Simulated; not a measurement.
HfRu: how the free axis answers a strain

HfRu, Pm-3m, a = 3.248 Å. The structure is a COD entry; whether it is the stable form wasn't checked. The program: PBE, PAW, 420 eV, Γ-centred 14×14×14 mesh on 2 atoms, Gaussian smearing 0.10 eV; no spin polarisation. Series: uniaxial strain along c, with a, b and atoms relaxed; x is the strain in per cent. y is the change of a in per cent of 3.248 Å.

| x (%) | y (%) |
| --- | --- |
| -3.0 | ? |
| -2.0 | 0.45 |
| -1.0 | 0.23 |
| 0.0 | 0.00 |
| 1.0 | -0.23 |
| 2.0 | -0.47 |
| 3.0 | -0.69 |

Task: Fit y = c1 x + c2 x² to the other rows, say what c1 measures, and predict the missing y.

Result: Least squares on the rows shown. y = −0.2285 x − 0.001044 x². So −c1 = 0.229 is Poisson's ratio for this pair of axes. At x = -3.0 the fit asked for gives 0.68 %. The run gave 0.68 %, the same to the digits shown.

Spin–orbit coupling is left out, which can shift energies with elements as heavy as these.

Wall-clock times with 2 atoms in the input, where recorded: PBE single point, 3.4 s; PBE cell relaxation (6 runs), 35 to 36 s each. They ran on one thread (processor not recorded). The times give a sense of scale, and aren't a controlled comparison. The program was a development build.
